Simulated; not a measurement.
Computed with DFT PBE, scalar-relativistic, plane waves, PAW. All cells share a 420 eV cutoff and Γ-centred k meshes spaced at most about 0.3 Å⁻¹ (2π included). No spin polarisation.

Each guess is relaxed in cell and atoms at zero pressure, on a coarse mesh first where it starts far from rest and then on a converged one. The steps can't lower the symmetry of the start, but it can rise. Energies are static (0 K, no zero-point motion).

Two unrelaxed guesses for NaCl:

A.

```cif
data_structure
_symmetry_space_group_name_H-M 'I-43m'
_symmetry_Int_Tables_number 217
_cell_length_a 7.8965
_cell_length_b 7.8965
_cell_length_c 7.8965
_cell_angle_alpha 90.000
_cell_angle_beta 90.000
_cell_angle_gamma 90.000
_cell_volume 492.38
loop_
_atom_site_label
_atom_site_type_symbol
_atom_site_symmetry_multiplicity
_atom_site_Wyckoff_symbol
_atom_site_fract_x
_atom_site_fract_y
_atom_site_fract_z
_atom_site_occupancy
Na1 Na 8 c 0.83735 0.16265 0.16265 1
Cl1 Cl 8 c 0.33735 0.66265 0.33735 1
```

B.

```cif
data_structure
_symmetry_space_group_name_H-M 'I4_1md'
_symmetry_Int_Tables_number 109
_cell_length_a 3.5260
_cell_length_b 3.5260
_cell_length_c 11.9315
_cell_angle_alpha 90.000
_cell_angle_beta 90.000
_cell_angle_gamma 90.000
_cell_volume 148.34
loop_
_atom_site_label
_atom_site_type_symbol
_atom_site_symmetry_multiplicity
_atom_site_Wyckoff_symbol
_atom_site_fract_x
_atom_site_fract_y
_atom_site_fract_z
_atom_site_occupancy
Na1 Na 4 a 0.50000 0.50000 0.79200 1
Cl1 Cl 4 a 0.50000 0.50000 0.20800 1
```

Task: Do they relax into the same structure? If not, which is lower?

Result: No. B ends lower, by 11 meV/atom. A: I-43m at 30.8 Å³/atom → I-43m at 38.7 Å³/atom; B: I4_1md at 18.5 Å³/atom → I4_1md at 23.4 Å³/atom. Counting Cl atoms around Na (those within 1.25 times the shortest such distance or 1.15 times the sum of covalent radii), the end of A has Na 4 and the end of B has Na 6. End of A. Conventional cell: a = 8.525 Å. Around Na lie 4 Cl at 2.65–2.74 Å; Cl is surrounded by 4 Na at 2.65–2.74 Å. End of B. Conventional cell: a = 3.702 Å, c = 13.652 Å. Na is surrounded by 6 Cl at 2.87–2.90 Å; around Cl lie 6 Na at 2.87–2.90 Å.

Shaken at random and relaxed again, the end of A came back. Shaken at random and relaxed again, the end of B came back. Neither end is the lowest form computed: that has the rock salt type, space group Fm-3m (No. 225), is reached from a measured cell (COD) and lies 81 meV/atom below the better end. Some candidate types were left out of the draw beforehand, so a known form may be missing.
